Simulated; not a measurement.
**InGaO₃: do energies and stresses tell the same story?**

Level of theory: DFT PBE, scalar-relativistic, plane waves, PAW.

Settings: cutoff 420 eV, Γ-centred mesh 9×9×4 on the computed 10-atom cell, Gaussian smearing of 0.02 eV; no spin polarisation.

Relaxed cell: P6_3/mmc, a = 3.365 Å, b = 3.365 Å, c = 12.208 Å, α = 90.00°, β = 90.00°, γ = 120.00°, 10 atoms in the primitive cell. Whether it is the stable form of this composition wasn't checked.

Energies at zero smearing and pressures from the stress tensor, at volumes with shape and atoms relaxed:
```json
{"V (Å³/atom)": "10.536", "E − E(first) (meV/atom)": "0.00", "P (GPa)": "28.88"}
{"V (Å³/atom)": "10.895", "E − E(first) (meV/atom)": "-54.17", "P (GPa)": "19.74"}
{"V (Å³/atom)": "11.254", "E − E(first) (meV/atom)": "-89.56", "P (GPa)": "12.03"}
{"V (Å³/atom)": "11.613", "E − E(first) (meV/atom)": "-109.02", "P (GPa)": "5.51"}
{"V (Å³/atom)": "11.973", "E − E(first) (meV/atom)": "-115.04", "P (GPa)": "0.01"}
{"V (Å³/atom)": "12.332", "E − E(first) (meV/atom)": "-109.71", "P (GPa)": "-4.64"}
{"V (Å³/atom)": "12.691", "E − E(first) (meV/atom)": "-94.80", "P (GPa)": "-8.56"}
{"V (Å³/atom)": "13.170", "E − E(first) (meV/atom)": "-62.59", "P (GPa)": "-12.83"}
```

**Question.** Check P = −dE/dV between neighbouring volumes, and get the bulk modulus from the pressures alone.

**Answer.** With 1 eV/Å³ = 160.2 GPa:
| middle V (Å³/atom) | −ΔE/ΔV (GPa) | mean P (GPa) |
| --- | --- | --- |
| 10.715 | 24.165 | 24.308 |
| 11.075 | 15.785 | 15.885 |
| 11.434 | 8.681 | 8.771 |
| 11.793 | 2.684 | 2.760 |
| 12.152 | -2.376 | -2.318 |
| 12.511 | -6.652 | -6.601 |
| 12.930 | -10.774 | -10.695 |

The two differ by 0.14 GPa at most. The mean of two end pressures misses the average over a step by about ΔV² P″/12, up to 0.13 GPa here; with that taken off 0.02 GPa remains. Around V = 11.973 Å³/atom, the two neighbours give B = −V ΔP/ΔV = 11.973 × 10.16 / 0.718 = 169.3 GPa, against B0 = 168.1 GPa from the Birch–Murnaghan fit of the energies.

Cost: 9 runs of about 8.8 core-minutes in all, on Arm Neoverse V2 (shared hosts).